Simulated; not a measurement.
**WO3: gradients and densities at the nuclei**

Wanted: quadrupolar parameters for every site of WO3, with a sense of how robust they are. The cell is a computed entry of the Materials Project. Planned: a single point, then r2SCAN, then a check of grid.

Computed with an electronic-structure code (DFT, PBE, plane-wave PAW, default files, scalar-relativistic, as far as a step names no other, unless a step's input says otherwise).

## (1) The system as given

It takes space group P-42_1m (No. 113, tetragonal). Conventional cell: a = 7.719 Å, b = 7.719 Å, c = 3.883 Å, α = 90.00°, β = 90.00°, γ = 90.00°. W (site symmetry m) is surrounded by 6 O at 1.85 to 2.03 Å. Around O (site symmetry m) lie 2 W at 1.85 to 2.03 Å. O (site symmetry 1) is surrounded by 2 W at 1.88 to 1.99 Å.

As a file:

```
W O
1.0
     7.71855    0.00000    0.00000
     0.00000    7.71855    0.00000
     0.00000    0.00000    3.88256
W O
4 12
Direct
  0.73967 0.23967 0.03051
  0.26033 0.76033 0.03051
  0.23967 0.26033 0.96949
  0.76033 0.73967 0.96949
  0.74753 0.24753 0.50693
  0.75247 0.74753 0.49307
  0.25247 0.75247 0.50693
  0.24753 0.25247 0.49307
  0.50304 0.75042 0.00077
  0.00304 0.74958 0.99923
  0.75042 0.49696 0.99923
  0.49696 0.24958 0.00077
  0.24958 0.50304 0.99923
  0.74958 0.99696 0.00077
  0.25042 0.00304 0.00077
  0.99696 0.25042 0.99923
```

## (2) First run, atoms as given

File input.yaml:

```yaml
crystal:
  lattice:
    - [7.718553, 0.0, 0.0]
    - [0.0, 7.718553, 0.0]
    - [0.0, 0.0, 3.88256]
  atoms:
    - { symbol: W, position: [0.739668, 0.239668, 0.030514] }
    - { symbol: W, position: [0.260332, 0.760332, 0.030514] }
    - { symbol: W, position: [0.239668, 0.260332, 0.969486] }
    - { symbol: W, position: [0.760332, 0.739668, 0.969486] }
    - { symbol: O, position: [0.747532, 0.247532, 0.506931] }
    - { symbol: O, position: [0.752468, 0.747532, 0.493069] }
    - { symbol: O, position: [0.252468, 0.752468, 0.506931] }
    - { symbol: O, position: [0.247532, 0.252468, 0.493069] }
    - { symbol: O, position: [0.503041, 0.750417, 0.000773] }
    - { symbol: O, position: [0.003041, 0.749583, 0.999227] }
    - { symbol: O, position: [0.750417, 0.496959, 0.999227] }
    - { symbol: O, position: [0.496959, 0.249583, 0.000773] }
    - { symbol: O, position: [0.249583, 0.503041, 0.999227] }
    - { symbol: O, position: [0.749583, 0.996959, 0.000773] }
    - { symbol: O, position: [0.250417, 0.003041, 0.000773] }
    - { symbol: O, position: [0.996959, 0.250417, 0.999227] }
kpoints:
  mp_grid: { grid: [3, 3, 6] }
scf:
  occupations: { method: fermi_dirac, width: 0.02 }
hamiltonian:
  xc: pbe
  pseudopotentials: { kind: paw }
output:
  forces: true
  stress: true
  populations: true
  efg: { quadrupole_moments_barn: { O: -0.02558 }, contact_densities: true }
  write_density: true
  write_potential: true
  elf: true
  volumetric_format: npy
```

Started as:

```
$ dft run input.yaml --threads 1 --pin off --max-ram 2560MiB --backend cpu --events-out ev --progress --plain --runs-dir out
```

What it wrote:

```text
Warning: RAYON_NUM_THREADS=1 ignored (pool sized by the plan → 1); use --threads N
W: output.efg is read without spin–orbit coupling, which moves field gradients at and beside such atoms by some per cent and up to a factor of two; PAW files take it under magnetization.noncollinear and magnetization.spin_orbit
Engine: dft, aarch64-unknown-linux-gnu
Pseudopotentials: kind: paw
Pseudopotential: W, paw, valence charge 14, recommended cutoff 420 eV (normal), W.paw
Pseudopotential: O, paw, valence charge 6, recommended cutoff 420 eV (normal), O.paw
Functional definition: PBE
  parameter kappa = 0.804
  parameter beta = 0.06672455060314922
  exchange = pbe_x(kappa = kappa, mu = beta*pi^2/3)
  correlation = pbe_c(beta = beta)
Crystal: 16 atoms, lattice volume = 231.308 Å³
Basis set: ecut = 420 eV, 4553 PW (Γ), exchange–correlation on 108×108×54 points (8 copies of the dense FFT grid, shifted against one another)
Bands: 80, of which v1, the nominal top of the filled ones, is band 64 counted from 1 (63 counted from 0)
Symmetry: 8 space group operations
Space group: P-421m (ITA 113), of the structure as read, at distance tolerance 6.1e-5 Å
k-points: 12 of 54 (time reversal used)
Non-local potential: W, projectors of the file, l = 0: 3, l = 1: 2, l = 2: 2, l = 3: 1
Non-local potential: O, projectors of the file, l = 0: 2, l = 1: 2, l = 2: 1
PAW form: soft (Blöchl's): semilocal exchange-correlation on the pseudo side does not see the compensation charge
PAW one-centre angular grid: W, 590 points (default); XC on 64 Gauss nodes
PAW one-centre angular grid: O, 110 points (default); XC on 64 Gauss nodes
Initial density: superposition of atomic densities (neutral atoms: chi_scale 0, normalization atom), corrected by the library's trained network
Initial wavefunctions: pseudopotential atomic-orbital guess
Functional: x = pbe(κ = 0.804, μ = 0.2195149727645171), c = pbe(β = 0.06672455060314922)
SCF iter   1: F=—  HF=-48353.214021 eV  |F-HF|=—  |Δ(HF+E_count)|=         —  Δρ=2.91e-3  dr2=5.06e-3  ethr=1.77e-3  ⟨swp⟩=5.9  Hψ=3600  notcnv=0  defer=42
preconditioner: auto → Resta (q_TF=auto, 2.472 Å⁻¹)  ε∞=5.8  [insulator: Δε(μ)=0.800 eV  Ē_g=10.899 eV  σ=0.020 eV  W_gap=1.00  n_scr=70 (ndim 8)  ℏωp=23.9 eV  f_vac=0.208  D(μ)=0.00/eV (n_scr^D=0)  ε∞_Penn≈5.8]
SCF iter   2: F=—  HF=-48353.214293 eV  |F-HF|=—  |Δ(HF+E_count)|=   2.72e-4  Δρ=1.56e-3  dr2=1.45e-3  ethr=3.96e-6  ⟨swp⟩=2.0  Hψ=1874  notcnv=0  defer=86
SCF iter   3: F=—  HF=-48353.214653 eV  |F-HF|=—  |Δ(HF+E_count)|=   3.60e-4  Δρ=6.65e-4  dr2=9.35e-4  ethr=1.14e-6  ⟨swp⟩=2.0  Hψ=1406  notcnv=0  defer=86
SCF iter   4: F=—  HF=-48353.214517 eV  |F-HF|=—  |Δ(HF+E_count)|=   1.37e-4  Δρ=1.04e-4  dr2=1.71e-5  ethr=7.31e-7  ⟨swp⟩=2.1  Hψ=1243  notcnv=0  defer=86
SCF iter   5: F=—  HF=-48353.214339 eV  |F-HF|=—  |Δ(HF+E_count)|=   1.78e-4  Δρ=4.08e-5  dr2=2.87e-6  ethr=1.34e-8  ⟨swp⟩=2.2  Hψ=1564  notcnv=0  defer=86
SCF iter   6: F=—  HF=-48353.214341 eV  |F-HF|=—  |Δ(HF+E_count)|=   2.40e-6  Δρ=1.14e-5  dr2=2.45e-7  ethr=2.24e-9  ⟨swp⟩=2.0  Hψ=1193  notcnv=0  defer=86
SCF iter   7: F=-48353.214341 eV  HF=-48353.214341 eV  |F-HF|=5.36e-8  |Δ(HF+E_count)|=   4.68e-8  Δρ=5.67e-6  dr2=8.74e-8  ethr=7.81e-11  ⟨swp⟩=15.5  Hψ=7160  notcnv=0
SCF 1 converged in 7 iterations: F = -48353.214341 eV  dr2 = 8.74e-8
SCF converged after 7 iterations
Free energy (F): -48353.214341 eV
Harris-Foulkes:  -48353.214341 eV  (|F-HF|=5.36e-8)
Internal energy: -48353.214341 eV  (E = F + TS)
E sigma→0 (E₀):  -48353.214341 eV
Fermi energy:    5.879192 eV
--- Per-component energies (eV) ---
  E_band       = -1469.716772
  E_kinetic    = 3861.603376
  E_local      = -11043.747118  (includes V_loc(G=0)·N_el)
  E_nonlocal   = 563.027759
  E_hartree    = 4064.651864
  E_xc         = -1935.996588
  E_vxc        = -2061.107181  (∫ρ·V_xc dr)
  E_paw        = -36139.548854  (= ΣΔE_a)
  E_vpaw       = -918.833832  (= ΣTr[D̂ρ^β])
  E_aug_tail   = 0.029260  (compensation charges beyond the density's cutoff)
  E_ewald      = -7723.234039
  E_smearing   = -0.000000  (= −TS)
  E_closure    = 0.000000  (closes the sum)
  Σ components = -48353.214341   (vs F -48353.214341, Δ=0.00e0)
--- Forces (eV/Å), atoms counted from 1 ---
  atom   1  W     -0.53743091    -0.53743091     0.78957498
  atom   2  W      0.53743091     0.53743091     0.78957498
  atom   3  W     -0.53743091     0.53743091    -0.78957498
  atom   4  W      0.53743091    -0.53743091    -0.78957498
  atom   5  O      0.00474939     0.00474939    -0.81355155
  atom   6  O     -0.00474939     0.00474939     0.81355155
  atom   7  O     -0.00474939    -0.00474939    -0.81355155
  atom   8  O      0.00474939    -0.00474939     0.81355155
  atom   9  O     -0.54554881     0.00887766     0.03671365
  atom  10  O     -0.54554881    -0.00887766    -0.03671365
  atom  11  O      0.00887766     0.54554881    -0.03671365
  atom  12  O      0.54554881    -0.00887766     0.03671365
  atom  13  O     -0.00887766    -0.54554881    -0.03671365
  atom  14  O     -0.00887766     0.54554881     0.03671365
  atom  15  O      0.00887766    -0.54554881     0.03671365
  atom  16  O      0.54554881     0.00887766    -0.03671365
  max |Σ_I F_I| component: 1.25e-16 eV/Å
--- Stress (GPa, compression-positive) ---
       -6.150585       0.000000       0.000000
        0.000000      -6.150585      -0.000000
        0.000000       0.000000      -5.919633
  P = ⅓ Tr σ = -6.0736 GPa (-60.736 kbar)
--- PAW observables at the nuclei: V_zz in 10²¹ V/m², potentials from the cell's mean, atoms counted from 1 ---
  atom   1  W  V_zz =    +3.881132   η = 0.2372   by run symmetry: allowed
            electrostatic potential = -14798.590043 V   contact ρ = 8822117.604834 e/Å³
  atom   2  W  V_zz =    +3.881132   η = 0.2372   by run symmetry: allowed
            electrostatic potential = -14798.590043 V   contact ρ = 8822117.604834 e/Å³
  atom   3  W  V_zz =    +3.881132   η = 0.2372   by run symmetry: allowed
            electrostatic potential = -14798.590043 V   contact ρ = 8822117.604834 e/Å³
  atom   4  W  V_zz =    +3.881132   η = 0.2372   by run symmetry: allowed
            electrostatic potential = -14798.590043 V   contact ρ = 8822117.604834 e/Å³
  atom   5  O  V_zz =    +3.679432   η = 0.0378   by run symmetry: allowed   C_q = -2.2758 MHz
            electrostatic potential = -622.423474 V   contact ρ = 2157.676301 e/Å³
  atom   6  O  V_zz =    +3.679432   η = 0.0378   by run symmetry: allowed   C_q = -2.2758 MHz
            electrostatic potential = -622.423474 V   contact ρ = 2157.676301 e/Å³
  atom   7  O  V_zz =    +3.679432   η = 0.0378   by run symmetry: allowed   C_q = -2.2758 MHz
            electrostatic potential = -622.423474 V   contact ρ = 2157.676301 e/Å³
  atom   8  O  V_zz =    +3.679432   η = 0.0378   by run symmetry: allowed   C_q = -2.2758 MHz
            electrostatic potential = -622.423474 V   contact ρ = 2157.676301 e/Å³
  atom   9  O  V_zz =    +4.222087   η = 0.0638   by run symmetry: allowed   C_q = -2.6115 MHz
            electrostatic potential = -622.469660 V   contact ρ = 2157.456302 e/Å³
  atom  10  O  V_zz =    +4.222087   η = 0.0638   by run symmetry: allowed   C_q = -2.6115 MHz
            electrostatic potential = -622.469660 V   contact ρ = 2157.456302 e/Å³
  atom  11  O  V_zz =    +4.222087   η = 0.0638   by run symmetry: allowed   C_q = -2.6115 MHz
            electrostatic potential = -622.469660 V   contact ρ = 2157.456302 e/Å³
  atom  12  O  V_zz =    +4.222087   η = 0.0638   by run symmetry: allowed   C_q = -2.6115 MHz
            electrostatic potential = -622.469660 V   contact ρ = 2157.456302 e/Å³
  atom  13  O  V_zz =    +4.222087   η = 0.0638   by run symmetry: allowed   C_q = -2.6115 MHz
            electrostatic potential = -622.469660 V   contact ρ = 2157.456302 e/Å³
  atom  14  O  V_zz =    +4.222087   η = 0.0638   by run symmetry: allowed   C_q = -2.6115 MHz
            electrostatic potential = -622.469660 V   contact ρ = 2157.456302 e/Å³
  atom  15  O  V_zz =    +4.222087   η = 0.0638   by run symmetry: allowed   C_q = -2.6115 MHz
            electrostatic potential = -622.469660 V   contact ρ = 2157.456302 e/Å³
  atom  16  O  V_zz =    +4.222087   η = 0.0638   by run symmetry: allowed   C_q = -2.6115 MHz
            electrostatic potential = -622.469660 V   contact ρ = 2157.456302 e/Å³
--- Band table (eV; the first three rows and the last of 12) ---
  k-point 0: bands = ["-69.4059", "-69.4057", "-69.4057", "-69.4056", "-33.6295", "-33.6269", "-33.6252", "-33.6252", "-33.5828", "-33.5809", "-33.5809", "-33.5787", "-33.5691", "-33.5691", "-33.5685", "-33.5646", "-12.7399", "-12.4542", "-12.4542", "-12.1706", "-11.9449", "-11.9431", "-11.9260", "-11.9260", "-10.9477", "-10.9246", "-10.9041", "-10.9041", "-1.3331", "-1.2440", "-1.2440", "-1.1153", "0.2847", "1.9572", "1.9572", "1.9687", "2.0461", "2.1095", "2.1095", "2.3869", "2.5398", "2.5398", "2.8292", "2.8470", "2.8470", "2.8549", "3.0819", "3.1378", "3.2247", "3.4975", "3.4975", "3.8282", "3.9485", "4.2594", "4.2594", "4.2753", "4.2876", "4.3123", "4.3144", "4.3144", "4.3226", "4.3800", "4.3800", "5.4578", "6.2730", "6.4624", "6.4624", "6.5091", "6.5750", "9.4016", "9.4016", "9.5093", "9.5213", "9.5390", "9.5390", "10.5462", "10.5799", "10.6281", "10.6281", "10.6687"]
  k-point 1: bands = ["-69.4058", "-69.4057", "-69.4057", "-69.4055", "-33.6288", "-33.6263", "-33.6245", "-33.6245", "-33.5967", "-33.5946", "-33.5946", "-33.5922", "-33.5687", "-33.5687", "-33.5678", "-33.5644", "-12.6321", "-12.3234", "-12.3234", "-11.9386", "-11.8971", "-11.7799", "-11.7799", "-11.7767", "-10.9404", "-10.9174", "-10.8974", "-10.8974", "-1.3294", "-1.2404", "-1.2404", "-1.1127", "0.3066", "1.2068", "1.2909", "1.2909", "1.3417", "1.4912", "1.7880", "1.7880", "1.9834", "2.0990", "2.0990", "2.4901", "2.4901", "2.7398", "2.7426", "3.4096", "3.4524", "3.4524", "3.4873", "3.5190", "3.6309", "3.9302", "4.1089", "4.1089", "4.3140", "4.3855", "4.3855", "4.4242", "4.4242", "4.4733", "4.5222", "5.4597", "6.2910", "7.2934", "7.2934", "7.3094", "7.3765", "9.4061", "9.4061", "9.6754", "9.7034", "9.7123", "9.7123", "10.5817", "10.6470", "11.3414", "11.3414", "11.6692"]
  k-point 2: bands = ["-69.4058", "-69.4056", "-69.4056", "-69.4054", "-33.6284", "-33.6273", "-33.6250", "-33.6250", "-33.6212", "-33.6203", "-33.6203", "-33.6197", "-33.5675", "-33.5675", "-33.5664", "-33.5632", "-12.5001", "-12.2028", "-12.2028", "-11.9297", "-11.2949", "-11.2742", "-11.2742", "-11.2669", "-10.9257", "-10.9031", "-10.8838", "-10.8838", "-1.3216", "-1.2377", "-1.2377", "-1.1240", "-0.3453", "-0.2726", "-0.2726", "-0.1917", "0.3516", "0.5771", "0.6323", "0.6812", "0.6812", "2.1162", "2.1162", "2.3145", "2.3145", "2.3707", "2.4019", "2.9442", "2.9442", "3.2070", "3.2396", "3.4010", "3.5360", "3.6889", "3.8214", "3.8214", "4.1904", "4.3946", "4.3946", "5.1589", "5.1680", "5.1680", "5.1758", "5.4646", "6.3065", "8.6568", "8.6692", "8.6692", "8.7393", "9.4144", "9.4144", "10.2161", "10.2465", "10.2612", "10.2612", "10.5935", "10.6551", "11.8101", "11.8101", "12.7673"]
  k-point 11: bands = ["-69.4056", "-69.4056", "-69.4055", "-69.4055", "-33.6382", "-33.6367", "-33.6366", "-33.6351", "-33.6118", "-33.6095", "-33.6079", "-33.6069", "-33.5820", "-33.5810", "-33.5795", "-33.5774", "-12.1215", "-11.9279", "-11.9240", "-11.6962", "-11.3450", "-11.2510", "-11.2398", "-11.1769", "-10.9523", "-10.9373", "-10.9372", "-10.9226", "-1.2000", "-1.1942", "-1.1936", "-1.1875", "-0.4322", "-0.3056", "-0.2723", "-0.0793", "0.5840", "0.5899", "0.6242", "0.6714", "0.9425", "1.3673", "1.4610", "1.4860", "1.5148", "1.5560", "1.5847", "1.7762", "1.8437", "2.0175", "2.0529", "2.7324", "4.1674", "4.3917", "4.4071", "4.4082", "4.4316", "4.5077", "4.6742", "5.0590", "5.1185", "5.1976", "5.2025", "5.2510", "7.8508", "8.9983", "9.0316", "9.4903", "9.5307", "9.5633", "9.6246", "9.7663", "10.1323", "10.1920", "10.2236", "10.2611", "12.4314", "13.2673", "13.2761", "14.4194"]
--- Löwdin populations: 16 sites ---
  site symbol       q [e]
     0      W     12.0989
     1      W     12.0989
     2      W     12.0989
     3      W     12.0989
     4      O      6.5750
     5      O      6.5750
     6      O      6.5750
     7      O      6.5750
     8      O      6.5873
     9      O      6.5873
    10      O      6.5873
    11      O      6.5873
    12      O      6.5873
    13      O      6.5873
    14      O      6.5873
    15      O      6.5873
  spilling = 0.004737 (of n_electrons = 128.000000)
```

It took 36 s on 1 thread of Arm Neoverse V1, shared host; peak memory 0.49 GiB.

At the end: gap on the mesh 0.81 eV, largest force 1.096 eV/Å, pressure -6.1 GPa.

Like atoms gathered into sites:

| site | atoms | first shell | V_zz (10²¹ V/m²) | η | C_Q (MHz) |
| --- | --- | --- | --- | --- | --- |
| W | 1, 2, 3, 4 | 6 O at 1.85–2.03 Å | 3.88 | 0.24 | – |
| O5 | 5, 6, 7, 8 | 2 W at 1.85–2.03 Å, angle 175° | 3.68 | 0.04 | -2.28 (¹⁷O) |
| O9 | 9, 10, 11, 12, … | 2 W at 1.88–1.99 Å, angle 180° | 4.22 | 0.06 | -2.61 (¹⁷O) |

Conventions: |V_zz| ≥ |V_yy| ≥ |V_xx|, η = (V_xx − V_yy)/V_zz, C_Q = eQV_zz/h. Nuclear quadrupole moments: year-2017 set (Pyykkö). A dash under C_Q marks elements without a common quadrupolar isotope.

Direction of the V_zz axis (Cartesian unit vector):

| site | atom | x | y | z |
| --- | --- | --- | --- | --- |
| W | 1 | -0.37 | -0.37 | 0.85 |
| O5 | 5 | -0.04 | -0.04 | 1.00 |
| O9 | 9 | 0.99 | 0.07 | 0.09 |

Density in a lattice plane of the grid's cell (edges 7.72 and 7.72 Å, at 0.001 of the third edge), which holds W and O.

Ten even steps from ' ' (0.01 e/Å³) to '@' (7.52 e/Å³):
```
        ..--++--..              ..==**==..      
          ......                  ......        
..        ::--::..      ..        ......        
**==..  ::++****==....--++==..  ..==**++::....--
@@##::..--**++**++..::**@@##::..::******==..::**
**==..  ..==**++::....--++==..  ::++****==....--
..        ......        ..        ::--::..      
          ......                  ......        
        ..==**==..              ..--++--..      
        ::##@@**..              ..**@@##::      
        ..--++--..              ..==**==..      
          ......                  ......        
..      ..::--::        ..        ......        
**--....==****++::  ..==++--....::++**==..  ..==
@@**::..==******::..::##@@**::..++**++**--..::##
**--....::++**==..  ..==++--....==****++::  ..==
..        ......        ..      ..::--::        
          ......                  ......        
        ..==**==..              ..--++--..      
        ::##@@##..              ..##@@##::      
```
Columns run along the first of these edges and rows up along the second, over one cell in 24 and 20 even steps from the bottom left corner. Atoms in the plane (fractional): W at (0.74, 0.24), W at (0.26, 0.76), W at (0.24, 0.26), W at (0.76, 0.74), O at (0.50, 0.75), O at (0.00, 0.75), O at (0.75, 0.50), O at (0.50, 0.25), O at (0.25, 0.50), O at (0.75, 1.00), O at (0.25, 0.00), O at (1.00, 0.25).

ELF in the same plane.

Ten even steps from '0' (0.00) to '9' (0.82):
```
000599899510000599899500
421145553112420157774112
985125663158985113432158
899258578379899348886289
379367148387379467147387
899348886389899358577379
985113432158985125663158
420157775112421145554212
000599899510001599899510
002797379720002797379720
001599899510001599899500
421245554112421157775102
985136652158985123431158
897377585399898368884399
378374176497378384176397
898268884399897387585299
985123431158985136652158
421147775102421135554112
000599899500001599899500
002797379720002797379720
```
Columns run along the first of these edges and rows up along the second, over one cell in 24 and 20 even steps from the bottom left corner. Atoms in the plane (fractional): W at (0.74, 0.24), W at (0.26, 0.76), W at (0.24, 0.26), W at (0.76, 0.74), O at (0.50, 0.75), O at (0.00, 0.75), O at (0.75, 0.50), O at (0.50, 0.25), O at (0.25, 0.50), O at (0.75, 1.00), O at (0.25, 0.00), O at (1.00, 0.25).

Both are smooth fields of the valence electrons: close to the nuclei they are not physical.

Maxima of ELF outside the ion cores: 0.84 in the shell around O, 0.6 Å from O; 0.83 beside O, off the lines to its neighbours, 0.6 Å from O.

[end of part 1 of 3]
